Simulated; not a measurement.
## An input for NiS

We look at NiS: a measured crystal structure (space group R3m), with 6 atoms per cell. Source: COD entry 9004078; the sample's temperature and pressure aren't taken into account, and it need not be the stable phase.

These are results of DFT, r2SCAN, PAW, plane waves, scalar-relativistic in a development build ahead of 0.2.0, not measurements.

```yaml
crystal:
  lattice:
    - [4.80354942, 2.77333055, 1.0478]
    - [-4.80354942, 2.77333055, 1.0478]
    - [0.0, -5.54666111, 1.0478]
  atoms:
    - { symbol: Ni, position: [0.38771, 0.65096, 0.38771], spin: 2.0 }
    - { symbol: Ni, position: [0.38771, 0.38771, 0.65096], spin: 2.0 }
    - { symbol: Ni, position: [0.65096, 0.38771, 0.38771], spin: 2.0 }
    - { symbol: S, position: [0.11224, 0.77552, 0.11224] }
    - { symbol: S, position: [0.11224, 0.11224, 0.77552] }
    - { symbol: S, position: [0.77552, 0.11224, 0.11224] }
magnetization:
  spin_polarized: true
hamiltonian:
  xc: r2scan
  pseudopotentials: { kind: paw }
basis:
  ecutwfc: 500
kpoints:
  mp_grid: { grid: [5, 5, 5] }
scf:
  occupations: { method: fermi_dirac, width: 0.05 }
  lower_state_search: "off"
  n_extra_bands: 0
  max_iter: 60
output:
  forces: true
  stress: true
```

r2SCAN tends to overstate moments and magnetic energies in itinerant metals. Only one magnetic start was run, with no search, so the state need not be the lowest.

Launched as:
```sh
dft run input.yaml --threads 2 --pin off --max-ram 5120MiB --backend cpu --events-out ev --progress --plain --runs-dir out
```

Machine: 2 threads of Arm Neoverse V2 (shared host).

Question: Does the program run this input?

Answer: No, it refuses it: inconsistent input (scf.n_extra_bands): n_bands = 36 cannot host the net starting moment |Σ_I m_I| = 6.0000 μB: with N_el = 72 the majority spin channel must hold (N_el + |M|)/2 = 39.0000 electrons at no more than one per band — at least 39 bands (36 bands cap the reachable moment at 2·n_bands − N_el = 0.0000 μB) [...]

Question: What has to change?

Answer: The setting at fault is “0 bands beyond the filled ones”: with Fermi–Dirac smearing of 0.05 eV and the automatic number of bands the same cell converges in 25 iterations, non-magnetic, no gap on the k-mesh. Changes that cure it: 12 bands beyond the filled ones (25 iterations).
